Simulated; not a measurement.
**Relaxing an invented TaBiO4 structure**

These are results of DFT PBE, scalar-relativistic, plane waves, PAW, not measurements. Cutoff 420 eV, Gaussian smearing, Γ-centred meshes. Cell and atoms relax first on a coarse mesh and then on a finer one. In between, the cell is made exact in the group found at 0.06 Å. In metals the finer mesh still leaves noise of several meV/atom or more. The steps can't lower the symmetry of their start. No spin polarisation.

Recipe of this trial structure of TaBiO4: random cell by space group and Wyckoff sites (F-43m, No. 216). Its size is a rough estimate.

```
Ta Bi O
1.0
     0.00000    3.67718    3.67718
     3.67718    0.00000    3.67718
     3.67718    3.67718    0.00000
Ta Bi O
1 1 4
Direct
  0.00000 0.00000 0.00000
  0.50000 0.50000 0.50000
  0.37601 0.37601 0.37601
  0.37601 0.37601 0.87198
  0.37601 0.87198 0.37601
  0.87198 0.37601 0.37601
```

Formation energies are uncorrected and refer to the elements' standard structures at the same level (O₂ as a molecule).

Problem. Which structure results?

Solution. The symmetry stays F-43m (No. 216). The volume per atom grows by 20.7 %, from 16.6 to 20.0 Å³. The shortest distance goes from 1.58 Å (Bi–O) to 1.97 Å (Bi–O). The energy falls by about 2.7 eV/atom (the start's value is from the coarse mesh). The end is written in a standard setting, so origin, axes and order of atoms can differ from the start's. Conventional cell: a = 7.830 Å. Around Ta lie 12 O at 3.21 Å; Bi has 4 O at 1.97 Å; O is surrounded by 1 Bi at 1.97 Å, 3 O at 2.33 Å, 3 Ta at 3.21 Å and 3 O at 3.21 Å.

```
CELL_PARAMETERS angstrom
0.00000 3.91489 3.91489
3.91489 0.00000 3.91489
3.91489 3.91489 0.00000
ATOMIC_POSITIONS crystal
Ta 0.00000 0.00000 0.00000
Bi 0.50000 0.50000 0.50000
O 0.93502 0.35499 0.35499
O 0.35499 0.93502 0.35499
O 0.35499 0.35499 0.93502
O 0.35499 0.35499 0.35499
```

Problem. Give its energy and gap.

Solution.

| Property | Result |
| --- | --- |
| Energy over the elements | +1.14 eV/atom |
| Gap on the 8×8×8 mesh of the 6-atom cell | 0.05 eV |

It can't be a ground state, since the elements alone are lower.

The last run used Gaussian smearing of 0.10 eV. Spin–orbit coupling, which can matter for Bi and Ta, is left out. A gap this small is below the smearing, so the run can't tell it from none. Symmetry constrained the relaxation, so the result can be a saddle point. Another cell of TaBiO4 relaxed alike, in Cmcm (a measured cell (COD)), lies 3.36 eV/atom lower, so this cell isn't the stable form at this level.

Wall times, where recorded: PBE single point (6 atoms), 3.5 s; PBE cell relaxation (4 runs, 6 to 12 atoms), 26 s to 2.9 min each. They ran on one thread of Intel Xeon Platinum 8375C (Ice Lake). Launch command: `dft run input.yaml --threads 1 --pin off --max-ram 2560MiB --backend cpu --events-out ev --progress --plain --runs-dir out`. The times give a sense of scale, and aren't a controlled comparison. The hosts were shared, so the times are rough. The program was a development build.
